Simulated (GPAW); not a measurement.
CsAu:

```
Au Cs
1.0
     4.25800    0.00000    0.00000
     0.00000    4.25800    0.00000
     0.00000    0.00000    4.25800
Au Cs
1 1
Direct
  0.00000 0.00000 0.00000
  0.50000 0.50000 0.50000
```

Base run:

- Program: GPAW 26.7.0
- Functional: LDA
- Potentials or basis: the program's PAW data sets (release 1.2.1) made for this functional
- Cutoff: 600 eV
- Basis: pw
- k mesh: 6 × 6 × 6
- Occupations: fermi-dirac, width 0.05 eV
- Spin: no spin polarisation

Its results: band gap on the k mesh 0.83 eV, indirect (least direct gap 1.50 eV); pressure -2.0 GPa.

Task: The run is repeated on the same cell with these changes: functional from LDA to PBEsol; potentials or basis from the program's PAW data sets (release 1.2.1) made for this functional to PAW data sets generated in the run's folder for this functional. What comes out?

Result: Band gap on the k mesh 0.83 eV, indirect (least direct gap 1.46 eV); pressure -0.7 GPa.

Caveats: with these Cu and Au data sets, volumes or pressures lay over 1.5 % or 2 GPa off other programs in two to four cells of ten; spin-orbit coupling is left out, which moves the levels of the heavy elements.

Wall-clock times with 2 atoms in the input: PBEsol band structure, 2.3 min; LDA band structure, 2.4 min. They ran on one thread of Intel Xeon at 2.5 GHz (Skylake/Cascade Lake). This isn't a like-for-like benchmark. The hosts were shared with other jobs, which can slow a run.
